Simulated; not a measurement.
# Strain response of BN

The calculation used DFT PBE, scalar-relativistic, plane waves, PAW. Settings: 420 eV cutoff, 12×12×4 k-mesh, Gaussian smearing of 0.02 eV, no spin polarisation.

Starting point, cell and atoms relaxed:

```yaml
crystal:
  lattice:
    - [2.51218, 0.00000, 0.00000]
    - [-1.25609, 2.17561, 0.00000]
    - [0.00000, 0.00000, 8.34316]
  atoms:
    - { symbol: B, position: [0.33333, 0.66667, 0.25000] }
    - { symbol: B, position: [0.66667, 0.33333, 0.75000] }
    - { symbol: N, position: [0.33333, 0.66667, 0.75000] }
    - { symbol: N, position: [0.66667, 0.33333, 0.25000] }
```

Deformation: uniaxial strain along a, with the lengths of b and c and the atoms relaxed and the angles held, all within the symmetry that the strain leaves. Energies are extrapolated to zero smearing. Gaps are Kohn–Sham gaps over the whole zone.

```tsv
strain (%)	ΔE (meV/atom)	a (Å)	b (Å)	c (Å)	gap (eV)
-6.0	93.1	2.361	2.503	8.483	4.23
-4.0	40.0	2.412	2.505	8.483	4.29
-2.0	9.7	2.462	2.508	8.477	4.33
+0.0	0.0	2.512	2.512	8.343	4.40
+2.0	9.0	2.562	2.517	8.485	4.36
+4.0	35.0	2.613	2.522	8.464	4.35
+6.0	76.1	2.663	2.529	8.442	4.30
```

What stiffness (1/V) d²E/dε² at zero strain does a cubic fit over all points give?

A cubic fit gives (1/V) d²E/dε² = 661 GPa at zero strain (Young's modulus along this axis, angles held).

How does the free axis b answer a small strain?

Between the innermost points its strain is 0.09 times the applied one.

How fast does the gap move with strain on either side?

32 meV per percent on the compressed side and -17 meV per percent on the stretched side; it is indirect at -2.0 %, indirect at zero and indirect at +2.0 %.

Cost: 14 of the runs behind this (inputs of 4 atoms) took 0.88 s to 3 min of wall time each (median 16 s), on one thread of Arm Neoverse V2 or Intel Xeon 6975P-C (Granite Rapids). Among them: PBE single point, 0.88 s; PBE cell relaxation (6 runs), 1.8 to 3 min each. The times give a sense of scale, and aren't a controlled comparison. The hosts were shared, so the times are rough. The program was a development build.
